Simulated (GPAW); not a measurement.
# B2W (P6/mmm) in GPAW: notebook

The runs below take B2W through band structure, with PBEsol.

All numbers are computed with GPAW 26.7.0; they aren't measurements. Logs are shortened: lines on timing, memory, paths and dates and some standing lists are left out, and cuts for length are marked. The log counts tension as positive stress, the text compression.

**1. The crystal as given**

It takes space group P6/mmm (No. 191, hexagonal). The conventional cell has a = 3.020 Å, b = 3.020 Å, c = 3.050 Å, α = 90.00°, β = 90.00°, γ = 120.00°. W (site symmetry 6/mmm) is surrounded by 12 B at 2.32 Å. B (site symmetry -6m2) is surrounded by 3 B at 1.74 Å.

**2. Band structure, PBEsol**

Input file run.py:

```python
from ase import Atoms
from ase.dft.bandgap import bandgap
from ase.io import write
from ase.units import GPa
from gpaw import GPAW, PW, setup_paths

setup_paths.insert(0, '.')

atoms = Atoms(['W', 'B', 'B'],
              cell=[[3.02, 0.0, 0.0],
                    [-1.51, 2.6153967194, 0.0],
                    [0.0, 0.0, 3.05]],
              scaled_positions=[[0.0, 0.0, 0.0],
                                [0.6666666667, 0.3333333333, 0.5],
                                [0.3333333333, 0.6666666667, 0.5]],
              pbc=True)

calc = GPAW(mode=PW(800),
            xc='PBEsol',
            kpts={'size': (10, 10, 9), 'gamma': True},
            occupations={'name': 'fermi-dirac', 'width': 0.05},
            nbands=21,
            convergence={'density': 1e-05, 'energy': 1e-05},
            maxiter=150,
            txt='gpaw.txt')
atoms.calc = calc
energy = atoms.get_potential_energy()
forces = atoms.get_forces()
stress = atoms.get_stress()
calc.write('gs.gpw')
write('result.traj', atoms)
print(f'Energy: {energy:.6f} eV')
print('Forces (eV/A):')
print(forces.round(4))
print('Stress (GPa):', (stress / GPa).round(3))
print('Fermi level:', round(calc.get_fermi_level(), 4), 'eV')
print(f'Gap: {bandgap(calc)[0]:.4f} eV, direct: {bandgap(calc, direct=True)[0]:.4f} eV')

path = atoms.cell.bandpath('GMKGALHA,LM,KH', npoints=100, eps=1e-4)
bs_calc = calc.fixed_density(kpts=path, symmetry='off', nbands=31,
                             convergence={'bands': 'CBM+6.0', 'eigenstates': 1e-6}, txt='bands.txt')
bs = bs_calc.band_structure()
bs.write('bs.json')
print(f'Gap on the path: {bandgap(bs_calc)[0]:.4f} eV')
```

Potentials or basis: PAW data sets generated in the run's folder for this functional, pw.

Command:

```bash
gpaw-setup -f PBEsol B W
OMP_NUM_THREADS=1 python run.py
```

gpaw.txt:

```text
__  _  _
 | _ |_)|_||  |
 |__||  | ||/\| - 26.7.0

Input parameters:
  mode=PW(ecut=800.0),
  convergence={'density': 1e-05, 'energy': 1e-05},
  kpts=MonkhorstPack(size=(10, 10, 9), gamma=True),
  maxiter=150,
  nbands=21,
  occupations=Occupations(name='fermi-dirac', width=0.05),
  xc=XC(name='PBEsol')

Diagonalizing LCAO Hamiltonian
Converting LCAO to pw mode

         B
            B

       W

Atoms  # Å, Bohr magnetons
|   | symbol |         x |        y |        z |    initial magnetic moments |
|---|--------|-----------|----------|----------|-----------------------------|
| 0 |      W |  0.000000 | 0.000000 | 0.000000 | ( 0.0000,  0.0000,  0.0000) |
| 1 |      B |  1.510000 | 0.871799 | 1.525000 | ( 0.0000,  0.0000,  0.0000) |
| 2 |      B | -0.000000 | 1.743598 | 1.525000 | ( 0.0000,  0.0000,  0.0000) |

Unit cell  # Å
| periodic |         x |        y |        z |  lengths |     angles |
|----------|-----------|----------|----------|----------|------------|
|      yes |  3.020000 | 0.000000 | 0.000000 | 3.020000 |  90.000000 |
|      yes | -1.510000 | 2.615397 | 0.000000 | 3.020000 |  90.000000 |
|      yes |  0.000000 | 0.000000 | 3.050000 | 3.050000 | 120.000000 |

Number of symmetries: 24
Symmetry operations  # r_c * U_cc + t_c -> r_c
|    | kind |            matrix            |
|----|------|------------------------------|
|  0 |  σ   |  1, 1, 0,  0,-1, 0,  0, 0, 1 |
|  1 |  C2  |  1, 1, 0,  0,-1, 0,  0, 0,-1 |
|  2 |  C6  |  1, 1, 0, -1, 0, 0,  0, 0, 1 |
|  3 |  S6  |  1, 1, 0, -1, 0, 0,  0, 0,-1 |
|  4 |  E   |  1, 0, 0,  0, 1, 0,  0, 0, 1 |
|  5 |  σ   |  1, 0, 0,  0, 1, 0,  0, 0,-1 |
|  6 |  σ   |  1, 0, 0, -1,-1, 0,  0, 0, 1 |
|  7 |  C2  |  1, 0, 0, -1,-1, 0,  0, 0,-1 |
|  8 |  σ   |  0, 1, 0,  1, 0, 0,  0, 0, 1 |
|  9 |  C2  |  0, 1, 0,  1, 0, 0,  0, 0,-1 |
| 10 |  C3  |  0, 1, 0, -1,-1, 0,  0, 0, 1 |
| 11 |  S3  |  0, 1, 0, -1,-1, 0,  0, 0,-1 |
| 12 |  C6  |  0,-1, 0,  1, 1, 0,  0, 0, 1 |
| 13 |  S6  |  0,-1, 0,  1, 1, 0,  0, 0,-1 |
| 14 |  σ   |  0,-1, 0, -1, 0, 0,  0, 0, 1 |
| 15 |  C2  |  0,-1, 0, -1, 0, 0,  0, 0,-1 |
| 16 |  σ   | -1, 0, 0,  1, 1, 0,  0, 0, 1 |
| 17 |  C2  | -1, 0, 0,  1, 1, 0,  0, 0,-1 |
| 18 |  C2  | -1, 0, 0,  0,-1, 0,  0, 0, 1 |
| 19 |  i   | -1, 0, 0,  0,-1, 0,  0, 0,-1 |
| 20 |  C3  | -1,-1, 0,  1, 0, 0,  0, 0, 1 |
| 21 |  S3  | -1,-1, 0,  1, 0, 0,  0, 0,-1 |
| 22 |  σ   | -1,-1, 0,  0, 1, 0,  0, 0, 1 |
| 23 |  C2  | -1,-1, 0,  0, 1, 0,  0, 0,-1 |

BZ-sampling:
  Number of BZ points: 900
  Number of IBZ points: 70

  Monkhorst-Pack size: [10, 10, 9]
  Monkhorst-Pack shift: [0.05, 0.05, 0.0]

K-points  # in reciprocal-cell coordinates
|     |                                coordinates |     weight |
|-----|--------------------------------------------|------------|
|   0 | (  0.00000000,   0.00000000,   0.00000000) | 0.00111111 |
|   1 | (  0.00000000,   0.00000000,   0.11111111) | 0.00222222 |
|   2 | (  0.00000000,   0.00000000,   0.22222222) | 0.00222222 |
|   3 | (  0.00000000,   0.00000000,   0.33333333) | 0.00222222 |
|   4 | (  0.00000000,   0.00000000,   0.44444444) | 0.00222222 |
|   5 | (  0.10000000,   0.00000000,   0.00000000) | 0.00666667 |
|   6 | (  0.10000000,   0.00000000,   0.11111111) | 0.01333333 |
|   7 | (  0.10000000,   0.00000000,   0.22222222) | 0.01333333 |
|   8 | (  0.10000000,   0.00000000,   0.33333333) | 0.01333333 |
|   9 | (  0.10000000,   0.00000000,   0.44444444) | 0.01333333 |
| ... |                                            |            |
|  69 | (  0.50000000,   0.50000000,   0.44444444) | 0.00666667 |

Plane wave coefficients: 1250
Cutoff: 800.0 eV

Spin-components: 1 (collinear spins)
Bands:           21
Projectors:      16
Spin-degeneracy: 2
Datatype:        complex128

Parallelization:
  kpt:    1
  domain: 1
  band:   1

Density:
  Valence electrons: 20.0
  Components: 1
  Grid points: [20 20 20]
  Charge: 0.0  # |e|

Potential:
  Grid points: [20 20 20]

species:
  W:
    name:    Tungsten
    Z:       74.0
    valence: 14
    core:    60
    charge:  0.0  # [|e|]
    compensation charges:
      type: gauss
      rc: 0.40  # [Å]
      lmax: 2
    cutoffs:
      filter: 2.36  # [Å]
      core: 3.02  # [Å]
    projectors
    | kind |    occ | energy [eV] | rcut [Å] |
    |------|--------|-------------|----------|
    |   5s |  2.000 |     -78.864 |    1.344 |
    |   6s |  2.000 |      -5.730 |    1.344 |
    |   5p |  6.000 |     -43.252 |    1.355 |
    |   6p |  0.000 |      -1.338 |    1.355 |
    |   5d |  4.000 |      -4.526 |    1.228 |
    |    d |        |      22.686 |    1.228 |

    Using partial waves for W as LCAO basis

  B:
    name:    Boron
    Z:       5.0
    valence: 3
    core:    2
    charge:  0.0  # [|e|]
    compensation charges:
      type: gauss
      rc: 0.20  # [Å]
      lmax: 2
    cutoffs:
      filter: 1.14  # [Å]
      core: 1.42  # [Å]
    projectors
    | kind |    occ | energy [eV] | rcut [Å] |
    |------|--------|-------------|----------|
    |   2s |  2.000 |      -9.361 |    0.635 |
    |   2p |  1.000 |      -3.555 |    0.635 |
    |    s |        |      17.850 |    0.635 |
    |    p |        |      23.657 |    0.635 |
    |    d |        |       0.000 |    0.635 |

    Using partial waves for B as LCAO basis

Reference energy: -439974.485865  # eV

eigensolver:
  PPCG
  Converge bands: occupied
  niter=2

density mixing:
  MSR1-Mixer
  Pratt-step length: 0.05
  Maximum mixing coefficient: 0.75
  Old densities: 10
  SVD Regularization: 0.005
  Good broyden scale: 1.0
  Trust region scale: 1.0
  Backstep threshold: 4.0
  History deletion threshold: 6.0
  Fourier metric: weight=20.0, sigma=0.015

occupation numbers:
  Fermi-Dirac:
    width: 0.0500  # eV

poisson solver:
  ecut: 6400.0  # eV

xc functional:
  name: PBEsol with 2 nearest neighbor stencil

convergence criteria:
- Maximum integral of absolute [dens]ity change: 1e-05 electrons / valence electron
- Maximum [total energy] change in last 3 cyles: 1e-05 eV / valence electron
- Maximum integral of absolute [eigenst]ate change: 4e-08 eV^2 / valence electron
maximum number of iterations: 150

SCF iterations
|iter     | |      energy | eigst |  dens |
|---------|-|-------------|-------|-------|
|iter:   1| |  -28.404434 | +0.21 |       |
|iter:   2| |  -27.924425 | -2.44 | -0.95 |
|iter:   3| |  -26.778910 | -1.49 | -1.02 |
|iter:   4| |  -26.796701 | -3.53 | -1.86 |
|iter:   5| |  -26.808380 | -3.77 | -2.12 |
|iter:   6| |  -26.808576 | -5.55 | -3.11 |
|iter:   7| |  -26.808599 | -6.55 | -3.63 |
|iter:   8| |  -26.808599c| -8.29c| -4.42 |
|iter:   9| |  -26.808599c| -8.80c| -5.05c|

Converged in 9 steps
Energy contributions relative to reference atoms: (reference = -439974.485865)

Energy contributions:
  Kinetic:          39.131897
  Coulomb:         -32.294736
  Zero:             -0.039415
  External:          0.000000
  Xc:              -33.601612
  Entropy:          -0.009468
  Spinorbit:         0.000000
  ----------------------------
  Free energy:     -26.813333
  Extrapolated:    -26.808599

dipole moment: (-5.600944, -9.701119, -11.313164)  # |e|*Ang

Fermi level: 17.050
Eigenvalues  # (at kpt = [0.000, 0.000, 0.000])
| band index |      eig [eV] | occ [0-2] |
|------------|---------------|-----------|
|          0 |       -57.849 |     2.000 |
|          1 |       -22.459 |     2.000 |
|          2 |       -22.193 |     2.000 |
|          3 |       -22.193 |     2.000 |
|          4 |         0.318 |     2.000 |
|          5 |        10.772 |     2.000 |
[... 9 lines left out ...]
|         15 |        20.805 |     0.000 |
|         16 |        24.723 |     0.000 |
|        ... |               |           |
|         20 |        47.336 |     0.000 |

No gap
No difference between direct/indirect transitions

Forces  # eV/Ang
|        x |        y |       z |
|----------|----------|---------|
|  0.00000 |  0.00000 | 0.00000 |  # W    0
| -0.00000 |  0.00000 | 0.00000 |  # B    1
|  0.00000 | -0.00000 | 0.00000 |  # B    2

Stress tensor  # eV/Ang^3
|         x |         y |         z |
|-----------|-----------|-----------|
| -0.152453 |  0.000000 |  0.000000 |
| -0.000000 | -0.152453 |  0.000000 |
|  0.000000 |  0.000000 | -0.244831 |

# Writing to gs.gpw (mode='')
```

stdout:

```text
Energy: -26.808599 eV
Forces (eV/A):
[[ 0.  0.  0.]
 [-0.  0.  0.]
 [ 0. -0.  0.]]
Stress (GPa): [-24.426 -24.426 -39.226   0.      0.      0.   ]
Fermi level: 17.0504 eV
Gap: 0.0000 eV, direct: 0.0000 eV
Gap on the path: 0.0000 eV
```

Run time: 23 s. Hardware: 1 thread of AMD EPYC 9R45 (Zen 5), shared host; peak memory 0.3 GiB.

Results:

| Property | Result |
| --- | --- |
| Free energy | -26.8133 eV |
| Pressure | 29.4 GPa |
| Band gap along the path | none (metal or under the smearing width) |

Levels at the corners of the path, in eV from the Fermi level:
```csv
point,band 7,band 8,band 9,band 10,band 11,band 12,band 13,band 14
Γ,-6.28,-6.21,-3.73,0.39,0.39,3.38,3.38,3.49
M,-6.42,-6.42,-5.52,-0.64,1.44,1.52,2.31,5.75
K,-10.74,-4.90,-4.90,-0.98,-0.98,-0.54,7.80,7.80
Γ,-6.28,-6.21,-3.73,0.39,0.39,3.38,3.38,3.49
A,-3.71,-3.71,-2.97,-2.97,-2.71,-2.71,0.78,3.33
L,-8.16,-8.03,-5.09,2.07,2.12,3.23,5.18,5.47
H,-7.43,-6.20,-6.20,1.77,3.56,4.94,4.94,5.02
A,-3.71,-3.71,-2.97,-2.97,-2.71,-2.71,0.78,3.33
L,-8.16,-8.03,-5.09,2.07,2.12,3.23,5.18,5.47
M,-6.42,-6.42,-5.52,-0.64,1.44,1.52,2.31,5.75
K,-10.74,-4.90,-4.90,-0.98,-0.98,-0.54,7.80,7.80
H,-7.43,-6.20,-6.20,1.77,3.56,4.94,4.94,5.02
```

Caveat: the pressure on the cell as given is tens of GPa; spin-orbit coupling is left out, which moves the levels of the heavy elements.

**3. Band structure, PBEsol, spin-orbit coupling, no magnetisation**

Changes to run.py since step 2:

```diff
@@ -1 +1,2 @@
+import numpy as np
 from ase import Atoms
@@ -5,2 +6,3 @@
 from gpaw import GPAW, PW, setup_paths
+from gpaw.spinorbit import soc_eigenstates
 
@@ -44 +46,7 @@
 print(f'Gap on the path: {bandgap(bs_calc)[0]:.4f} eV')
+
+soc = soc_eigenstates(bs_calc, theta=90, phi=0)
+np.savetxt('soc_bands.dat', soc.eigenvalues(), fmt='%.4f')
+mesh = soc_eigenstates('gs.gpw', theta=90, phi=0)
+np.savetxt('soc_mesh.dat', mesh.eigenvalues(), fmt='%.4f')
+print('Fermi level with spin-orbit coupling:', round(mesh.fermi_level, 4), 'eV')
```

Potentials or basis: PAW data sets generated in the run's folder for this functional, pw.

Command:

```bash
gpaw-setup -f PBEsol B W
OMP_NUM_THREADS=1 python run.py
```

gpaw.txt:

```text
__  _  _
 | _ |_)|_||  |
 |__||  | ||/\| - 26.7.0

Input parameters:
  mode=PW(ecut=800.0),
  convergence={'density': 1e-05, 'energy': 1e-05},
  kpts=MonkhorstPack(size=(10, 10, 9), gamma=True),
  maxiter=150,
  nbands=21,
  occupations=Occupations(name='fermi-dirac', width=0.05),
  xc=XC(name='PBEsol')

Diagonalizing LCAO Hamiltonian
Converting LCAO to pw mode

         B
            B

       W

Atoms  # Å, Bohr magnetons
|   | symbol |         x |        y |        z |    initial magnetic moments |
|---|--------|-----------|----------|----------|-----------------------------|
| 0 |      W |  0.000000 | 0.000000 | 0.000000 | ( 0.0000,  0.0000,  0.0000) |
| 1 |      B |  1.510000 | 0.871799 | 1.525000 | ( 0.0000,  0.0000,  0.0000) |
| 2 |      B | -0.000000 | 1.743598 | 1.525000 | ( 0.0000,  0.0000,  0.0000) |

Unit cell  # Å
| periodic |         x |        y |        z |  lengths |     angles |
|----------|-----------|----------|----------|----------|------------|
|      yes |  3.020000 | 0.000000 | 0.000000 | 3.020000 |  90.000000 |
|      yes | -1.510000 | 2.615397 | 0.000000 | 3.020000 |  90.000000 |
|      yes |  0.000000 | 0.000000 | 3.050000 | 3.050000 | 120.000000 |

Number of symmetries: 24
Symmetry operations  # r_c * U_cc + t_c -> r_c
|    | kind |            matrix            |
|----|------|------------------------------|
|  0 |  σ   |  1, 1, 0,  0,-1, 0,  0, 0, 1 |
|  1 |  C2  |  1, 1, 0,  0,-1, 0,  0, 0,-1 |
|  2 |  C6  |  1, 1, 0, -1, 0, 0,  0, 0, 1 |
|  3 |  S6  |  1, 1, 0, -1, 0, 0,  0, 0,-1 |
|  4 |  E   |  1, 0, 0,  0, 1, 0,  0, 0, 1 |
|  5 |  σ   |  1, 0, 0,  0, 1, 0,  0, 0,-1 |
|  6 |  σ   |  1, 0, 0, -1,-1, 0,  0, 0, 1 |
|  7 |  C2  |  1, 0, 0, -1,-1, 0,  0, 0,-1 |
|  8 |  σ   |  0, 1, 0,  1, 0, 0,  0, 0, 1 |
|  9 |  C2  |  0, 1, 0,  1, 0, 0,  0, 0,-1 |
| 10 |  C3  |  0, 1, 0, -1,-1, 0,  0, 0, 1 |
| 11 |  S3  |  0, 1, 0, -1,-1, 0,  0, 0,-1 |
| 12 |  C6  |  0,-1, 0,  1, 1, 0,  0, 0, 1 |
| 13 |  S6  |  0,-1, 0,  1, 1, 0,  0, 0,-1 |
| 14 |  σ   |  0,-1, 0, -1, 0, 0,  0, 0, 1 |
| 15 |  C2  |  0,-1, 0, -1, 0, 0,  0, 0,-1 |
| 16 |  σ   | -1, 0, 0,  1, 1, 0,  0, 0, 1 |
| 17 |  C2  | -1, 0, 0,  1, 1, 0,  0, 0,-1 |
| 18 |  C2  | -1, 0, 0,  0,-1, 0,  0, 0, 1 |
| 19 |  i   | -1, 0, 0,  0,-1, 0,  0, 0,-1 |
| 20 |  C3  | -1,-1, 0,  1, 0, 0,  0, 0, 1 |
| 21 |  S3  | -1,-1, 0,  1, 0, 0,  0, 0,-1 |
| 22 |  σ   | -1,-1, 0,  0, 1, 0,  0, 0, 1 |
| 23 |  C2  | -1,-1, 0,  0, 1, 0,  0, 0,-1 |

BZ-sampling:
  Number of BZ points: 900
  Number of IBZ points: 70

  Monkhorst-Pack size: [10, 10, 9]
  Monkhorst-Pack shift: [0.05, 0.05, 0.0]

K-points  # in reciprocal-cell coordinates
[... 72 lines left out ...]
      rc: 0.20  # [Å]
      lmax: 2
    cutoffs:
      filter: 1.14  # [Å]
      core: 1.42  # [Å]
    projectors
    | kind |    occ | energy [eV] | rcut [Å] |
    |------|--------|-------------|----------|
    |   2s |  2.000 |      -9.361 |    0.635 |
    |   2p |  1.000 |      -3.555 |    0.635 |
    |    s |        |      17.850 |    0.635 |
    |    p |        |      23.657 |    0.635 |
    |    d |        |       0.000 |    0.635 |

    Using partial waves for B as LCAO basis

Reference energy: -439974.485865  # eV

eigensolver:
  PPCG
  Converge bands: occupied
  niter=2

density mixing:
  MSR1-Mixer
  Pratt-step length: 0.05
  Maximum mixing coefficient: 0.75
  Old densities: 10
  SVD Regularization: 0.005
  Good broyden scale: 1.0
  Trust region scale: 1.0
  Backstep threshold: 4.0
  History deletion threshold: 6.0
  Fourier metric: weight=20.0, sigma=0.015

occupation numbers:
  Fermi-Dirac:
    width: 0.0500  # eV

poisson solver:
  ecut: 6400.0  # eV

xc functional:
  name: PBEsol with 2 nearest neighbor stencil

convergence criteria:
- Maximum integral of absolute [dens]ity change: 1e-05 electrons / valence electron
- Maximum [total energy] change in last 3 cyles: 1e-05 eV / valence electron
- Maximum integral of absolute [eigenst]ate change: 4e-08 eV^2 / valence electron
maximum number of iterations: 150

SCF iterations
|iter     | |      energy | eigst |  dens |
|---------|-|-------------|-------|-------|
|iter:   1| |  -28.404837 | +0.21 |       |
|iter:   2| |  -27.924345 | -2.48 | -0.95 |
|iter:   3| |  -26.778677 | -1.49 | -1.02 |
|iter:   4| |  -26.796677 | -3.54 | -1.86 |
|iter:   5| |  -26.808383 | -3.77 | -2.12 |
|iter:   6| |  -26.808577 | -5.55 | -3.11 |
|iter:   7| |  -26.808599 | -6.56 | -3.63 |
|iter:   8| |  -26.808599c| -8.29c| -4.42 |
|iter:   9| |  -26.808599c| -8.79c| -5.05c|

Converged in 9 steps
Energy contributions relative to reference atoms: (reference = -439974.485865)

Energy contributions:
  Kinetic:          39.131905
  Coulomb:         -32.294741
  Zero:             -0.039417
  External:          0.000000
  Xc:              -33.601612
  Entropy:          -0.009468
  Spinorbit:         0.000000
  ----------------------------
  Free energy:     -26.813333
  Extrapolated:    -26.808599

dipole moment: (-5.600944, -9.701119, -11.313164)  # |e|*Ang

Fermi level: 17.050
Eigenvalues  # (at kpt = [0.000, 0.000, 0.000])
| band index |      eig [eV] | occ [0-2] |
|------------|---------------|-----------|
|          0 |       -57.849 |     2.000 |
|          1 |       -22.459 |     2.000 |
|          2 |       -22.193 |     2.000 |
|          3 |       -22.193 |     2.000 |
|          4 |         0.318 |     2.000 |
|          5 |        10.772 |     2.000 |
[... 9 lines left out ...]
|         15 |        20.805 |     0.000 |
|         16 |        24.723 |     0.000 |
|        ... |               |           |
|         20 |        47.336 |     0.000 |

No gap
No difference between direct/indirect transitions

Forces  # eV/Ang
|        x |        y |       z |
|----------|----------|---------|
| -0.00000 |  0.00000 | 0.00000 |  # W    0
|  0.00000 | -0.00000 | 0.00000 |  # B    1
|  0.00000 | -0.00000 | 0.00000 |  # B    2

Stress tensor  # eV/Ang^3
|         x |         y |         z |
|-----------|-----------|-----------|
| -0.152453 | -0.000000 |  0.000000 |
| -0.000000 | -0.152453 |  0.000000 |
|  0.000000 |  0.000000 | -0.244831 |

# Writing to gs.gpw (mode='')
```

stdout:

```text
Energy: -26.808599 eV
Forces (eV/A):
[[-0.  0.  0.]
 [ 0. -0.  0.]
 [ 0. -0.  0.]]
Stress (GPa): [-24.426 -24.426 -39.226   0.      0.     -0.   ]
Fermi level: 17.0504 eV
Gap: 0.0000 eV, direct: 0.0000 eV
Gap on the path: 0.0000 eV
Fermi level with spin-orbit coupling: 17.0395 eV
```

Run time: 27 s. Hardware: 1 thread of AMD EPYC 9R45 (Zen 5), shared host; peak memory 0.39 GiB.

Results:

| Item | Value |
| --- | --- |
| Free energy | -26.8133 eV |
| Pressure | 29.4 GPa |
| Band gap along the path | none (metal or under the smearing width) |

Stress tensor (GPa, compression positive):
```
24.43  0.00  0.00
 0.00 24.43  0.00
 0.00  0.00 39.23
```

Levels at the corners of the path, in eV from the Fermi level:
```
point  band 16  band 17  band 18  band 19  band 20  band 21  band 22  band 23  band 24  band 25
    Γ    -6.16    -3.70    -3.70     0.20     0.20     0.56     0.56     3.18     3.18     3.28
    M    -6.38    -5.47    -5.47    -0.65    -0.65     1.38     1.38     1.54     1.54     2.39
    K    -4.98    -4.82    -4.82    -1.20    -1.20    -0.75    -0.75    -0.53    -0.53     7.67
    Γ    -6.16    -3.70    -3.70     0.20     0.20     0.56     0.56     3.18     3.18     3.28
    A    -3.68    -2.96    -2.96    -2.95    -2.95    -2.90    -2.90    -2.42    -2.42     0.80
    L    -8.00    -4.96    -4.96     2.01     2.01     2.07     2.07     3.27     3.27     5.19
    H    -6.15    -5.92    -5.92     1.71     1.71     3.54     3.54     4.61     4.61     4.94
    A    -3.68    -2.96    -2.96    -2.95    -2.95    -2.90    -2.90    -2.42    -2.42     0.80
    L    -8.00    -4.96    -4.96     2.01     2.01     2.07     2.07     3.27     3.27     5.19
    M    -6.38    -5.47    -5.47    -0.65    -0.65     1.38     1.38     1.54     1.54     2.39
    K    -4.98    -4.82    -4.82    -1.20    -1.20    -0.75    -0.75    -0.53    -0.53     7.67
    H    -6.15    -5.92    -5.92     1.71     1.71     3.54     3.54     4.61     4.61     4.94
```

Caveat: the pressure on the cell as given is tens of GPa; spin-orbit coupling was added after a scalar SCF, so levels and gaps hold it while energy, forces, pressure and moments don't; this program's spin-orbit splittings come out too wide for heavy elements.
